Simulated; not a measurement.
## How much does the functional matter for the cell of Sr2AlPd2?

The starting cell is an entry of the Crystallography Open Database, a measured cell (2016, 293 K):

```
Sr Al Pd
1.0
     0.00000    7.79120    3.02185
     5.20725    0.00000    3.02185
     5.20725    7.79120    0.00000
Sr Al Pd
4 2 4
Direct
  0.40510 0.64160 0.69362
  0.64160 0.40510 0.25968
  0.99032 0.55638 0.60840
  0.55638 0.99032 0.84490
  0.00000 0.00000 0.00000
  0.25000 0.25000 0.25000
  0.99100 0.06900 0.25358
  0.06900 0.99100 0.68642
  0.56358 0.99642 0.18100
  0.99642 0.56358 0.25900
```

Atoms and cell were relaxed at zero pressure with plane-wave PAW DFT (one set of PAW datasets, made under PBE, for all functionals; 420 eV, r2SCAN 500 eV; 5×5×5 Γ-centred mesh, fermi-dirac occupations of width 0.100 eV; no spin polarisation, no spin-orbit coupling, no dispersion correction), keeping the symmetry (Fdd2, No. 43).

Q: Which functional gives the smallest cell, and how wide is the spread?

A: The relaxed conventional cells:

```json
{"functional": "LDA", "a (Å)": "10.069", "b (Å)": "15.483", "c (Å)": "5.888", "volume (Å³/atom)": "22.95", "formation energy (eV/atom)": "-0.687"}
{"functional": "PBEsol", "a (Å)": "10.215", "b (Å)": "15.636", "c (Å)": "5.977", "volume (Å³/atom)": "23.87", "formation energy (eV/atom)": "-0.647"}
{"functional": "PBE", "a (Å)": "10.447", "b (Å)": "15.809", "c (Å)": "6.086", "volume (Å³/atom)": "25.13", "formation energy (eV/atom)": "-0.670"}
{"functional": "r2SCAN", "a (Å)": "10.396", "b (Å)": "15.722", "c (Å)": "6.041", "volume (Å³/atom)": "24.68", "formation energy (eV/atom)": "-0.691"}
{"functional": "the entry", "a (Å)": "10.415", "b (Å)": "15.582", "c (Å)": "6.044", "volume (Å³/atom)": "24.52", "formation energy (eV/atom)": "–"}
```

LDA gives the smallest volume and PBE the largest, 9.5 % more, the usual order, since LDA overbinds and PBE's gradient terms loosen the lattice. Against the entry's volume: LDA -6.4 %, PBEsol -2.7 %, PBE +2.5 %, r2SCAN +0.7 %; r2SCAN comes nearest. The formation energies span 0.04 eV an atom, lowest under r2SCAN.

Caveats: each relaxation keeps the start's symmetry, so a distorted cell may lie lower; computed cells are at 0 K with fixed nuclei, while the entry holds thermal expansion, often some tenths of a per cent in volume and more in soft crystals; formation energies are at zero smearing against the elements' usual phases under the same functional, gases as free molecules, uncorrected.

Time and hardware: 5 timed runs behind this (inputs of 10 atoms) took 40 to 86 s of wall time each (median 46 s), on 4 threads of AMD EPYC 9R14 (Zen 4). Launch command: `dft run input.yaml --threads 4 --pin off --max-ram 10240MiB --backend cpu --events-out ev --progress --plain --runs-dir out`. The hosts were shared, so the times are rough. The program was a development build.
